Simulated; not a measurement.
**YBi2ClO4: where the heat goes in a short trajectory**

All numbers below come from DFT PBE+D3(BJ), scalar-relativistic, plane waves, PAW. The runs took a 420 eV cutoff, a shifted (0.5, 0.5, 0.5 steps) 2×2×2 mesh and Fermi–Dirac smearing (0.069 eV). The mesh is coarse. Spin–orbit coupling is left out, which can shift energies with elements as heavy as these. No spin polarisation.

16 atoms start on the lattice sites below (V = 268.6 Å³, 1.02 times the source cell's; static pressure -1.19 GPa, largest force component 0.09 eV/Å) with velocities drawn for 800 K; Nosé–Hoover thermostat aiming at the same temperature, fixed cell, 39 steps of 4 fs.

```
Y Bi Cl O
1.0
     3.87479   -3.87479    0.00000
     3.87479    3.87479    0.00000
     0.00000    0.00000    8.94384
Y Bi Cl O
2 4 2 8
Cartesian
  0.0000 0.0000 0.0000
  3.8748 0.0000 0.0000
  1.9374 1.9374 6.4333
  1.9374 -1.9374 6.4333
  1.9374 1.9374 2.5105
  1.9374 -1.9374 2.5105
  0.0000 0.0000 4.4719
  3.8748 0.0000 4.4719
  1.9374 0.0000 7.5665
  5.8122 0.0000 7.5665
  3.8748 -1.9374 7.5665
  3.8748 1.9374 7.5665
  1.9374 0.0000 1.3774
  5.8122 0.0000 1.3774
  3.8748 -1.9374 1.3774
  3.8748 1.9374 1.3774
```

```
t (fs) T (K) kinetic energy (meV/atom) potential energy over the first frame (meV/atom) P with the kinetic part (GPa)
   0.0    800                       96.9                                               0.0                          -0.53
   8.0    678                       82.1                                              15.1                          -0.05
  16.0    453                       54.9                                              42.9                           0.93
  24.0    335                       40.6                                              57.5                           1.81
  32.0    333                       40.3                                              58.2                           2.23
  40.0    336                       40.7                                              58.7                           2.21
  48.0    322                       39.1                                              61.8                           1.96
  56.0    359                       43.5                                              59.0                           1.62
  64.0    447                       54.2                                              50.3                           1.40
  72.0    457                       55.4                                              51.9                           1.67
  80.0    320                       38.8                                              71.6                           2.41
  88.0    248                       30.1                                              82.6                           2.73
  96.0    381                       46.2                                              68.3                           2.15
 104.0    526                       63.8                                              54.0                           1.37
 112.0    600                       72.7                                              48.8                           0.87
 120.0    652                       79.1                                              46.0                           0.61
 128.0    695                       84.3                                              43.9                           0.51
 136.0    700                       84.8                                              46.3                           0.53
 144.0    683                       82.7                                              50.7                           0.45
 152.0    631                       76.5                                              58.9                           0.20
```

T counts 3N − 3 degrees of freedom. Means over every step of the second half, not only the rows shown: T = 549 K, kinetic energy 66.5 meV/atom, potential energy 57.2 meV/atom, P = 1.13 GPa.

Question: Does the potential energy follow equipartition for harmonic vibrations?

Answer: In a harmonic crystal each vibration holds as much potential as kinetic energy on average, here 66.5 meV/atom. The run has 57.2, a ratio of 0.86. That is near one, as for a crystal vibrating about its sites. The time step adds a little: a Verlet scheme lowers a mode's mean kinetic energy against its potential energy by the factor 1 − (ωΔt)²/4. So short a run gives a rough mean. T is still well under the temperature that the thermostat aims for.

Question: Split the rise of pressure into the kinetic part and the rest. Can a thermal Grüneisen parameter be estimated?

Answer: The program counts the kinetic part as N k_B T/V = 0.45 GPa. The pressure lies 2.31 GPa over the static one in all, so the forces add 1.86 GPa. For a harmonic mode with ω ∝ V^(−γ) and an amplitude that scales with the cell, the forces add (2γ − 2/3)U/V, which needs no equipartition; when U equals the kinetic energy K, this and the kinetic part 2K/(3V) sum to the Mie–Grüneisen γE_th/V. With U = N × 57.2 meV, γ = 1/3 + V ΔP_forces/(2U) = 2.04, for harmonic vibrations a mean over the modes weighted by their potential energy, for uniform scaling of the cell (in a layered or otherwise anisotropic crystal this differs from γ under hydrostatic pressure). Most solids fall between 1 and 3, and tetrahedral, framework and layered ones often lower; anharmonic motion and pressure swings in a cell of 16 atoms make this value uncertain by tenths or more. The mean pressure differs by 1.4 GPa between the two halves of this window, worth 1.3 in γ, so slow motion isn't averaged out and the value is a rough guess.

Wall time of the runs with 16 atoms in the input: PBE+D3(BJ) single point, 4 s; PBE+D3(BJ) dynamics run, 1.9 min. They ran on 4 threads (processor not recorded). Launch command: `dft run input.yaml --threads 4 --pin off --max-ram 5120MiB --backend cpu --events-out ev --progress --plain --runs-dir out`. Each time covers all that its run computed. The program was a development build.
